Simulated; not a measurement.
The calculation used DFT PBE, scalar-relativistic, plane waves, PAW. Settings: cutoff 420 eV, Γ-centred meshes spaced at most about 0.3 Å⁻¹, and about 0.25 Å⁻¹ or finer for metals (2π included), Gaussian smearing. No spin polarisation.

Each guess is relaxed in cell and atoms at zero pressure, on a coarse mesh first where it starts far from rest and then on a converged one. The steps can't lower the symmetry of the start, but it can rise. Energies are static (0 K, no zero-point motion).

This guess for CaBi2 isn't its lowest structure:

```xyz
3
Lattice="0.0000 3.6917 3.6917 3.6917 0.0000 3.6917 3.6917 3.6917 0.0000" Properties=species:S:1:pos:R:3 pbc="T T T"
Ca    1.8458    1.8458    1.8458
Bi    3.6917    3.6917    3.6917
Bi    5.5375    5.5375    5.5375
```

Task: What does it relax into?

Result: F-43m at 33.5 Å³/atom → F-43m at 38.1 Å³/atom. Conventional cell: a = 7.703 Å. Ca is surrounded by 4 Bi at 3.34 Å and 6 Bi at 3.85 Å; Bi on its first site is surrounded by 4 Bi at 3.34 Å and 4 Ca at 3.34 Å; Bi on its second site has 4 Bi at 3.34 Å and 6 Ca at 3.85 Å.

```
CELL_PARAMETERS angstrom
0.00000 3.85156 3.85156
3.85156 0.00000 3.85156
3.85156 3.85156 0.00000
ATOMIC_POSITIONS crystal
Ca 0.25000 0.25000 0.25000
Bi 0.50000 0.50000 0.50000
Bi 0.75000 0.75000 0.75000
```

Task: How far does this end lie above the lowest form of CaBi2 relaxed in the same way, and what is that form?

Result: It lies 260 meV/atom above the lowest of the 5 forms computed, a structure that the Crystallography Open Database (COD) lists. Space group Cmcm (No. 63), orthorhombic, a = 4.808 Å, b = 17.234 Å, c = 4.569 Å. Ca is surrounded by 10 Bi at 3.37–3.71 Å and 2 Ca at 4.10 Å; Bi on its first site has 2 Bi at 3.21 Å, 4 Ca at 3.37 Å, 2 Ca at 3.71 Å, 2 Bi at 3.81 Å and 2 Bi at 4.09 Å; around Bi on its second site lie 4 Bi at 3.33 Å, 4 Ca at 3.45–3.56 Å, 2 Bi at 3.81 Å and 2 Bi at 4.09 Å. That form has 31.6 Å³/atom and no gap on its mesh, nor has the guess's end. Counting all near atoms (those within 1.25 times the shortest distance at each site; a plus sign parts nearer from farther groups; a slash parts the counts of unlike sites), the guess's end has Ca 4+6, Bi 8/4+6 and the lowest form has Ca 10+2, Bi 6+4/12.

Spin–orbit coupling, which can matter for Bi, is left out. Some types were kept out of the candidates beforehand, so the set may lack a known form.
